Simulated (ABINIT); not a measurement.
The system is SiRu.

```
Ru Si
1.0
     2.91612    0.00000    0.00000
     0.00000    2.91612    0.00000
     0.00000    0.00000    2.91612
Ru Si
1 1
Direct
  0.00000 0.00000 0.00000
  0.50000 0.50000 0.50000
```

The cell comes from a database or a generator and needn't be the stable form of this composition.

Base run:

| Quantity | Value |
| --- | --- |
| Program | ABINIT 10.8.3 (patched build) |
| Functional | BLYP |
| Potentials or basis | JTH PAW PBE v2.0 |
| Cutoff | 490 eV |
| k mesh | 9 × 9 × 9 |
| Occupations | fermi-dirac, width 0.05 eV |
| Spin | no spin polarisation |

Its results: band gap on the k mesh none (metal or under the smearing width); pressure 17.7 GPa.

The run is repeated on the same cell with these changes: functional from BLYP to PW91. What comes out?

Band gap on the k mesh none (metal or under the smearing width); pressure 6.8 GPa.

PW91 binds more tightly than BLYP, so the same cell stands under less pressure.

Caveats: the PAW data sets were made with another functional, which shifts forces and pressure a little.

Wall times with 2 atoms in the input: BLYP single point, 39 s; PW91 single point, 59 s. They ran on one thread of Arm Neoverse V1. Launch command: `abinit run.abi > log 2>&1`. The times give a sense of scale, and aren't a controlled comparison. The hosts were shared, so the times are rough.
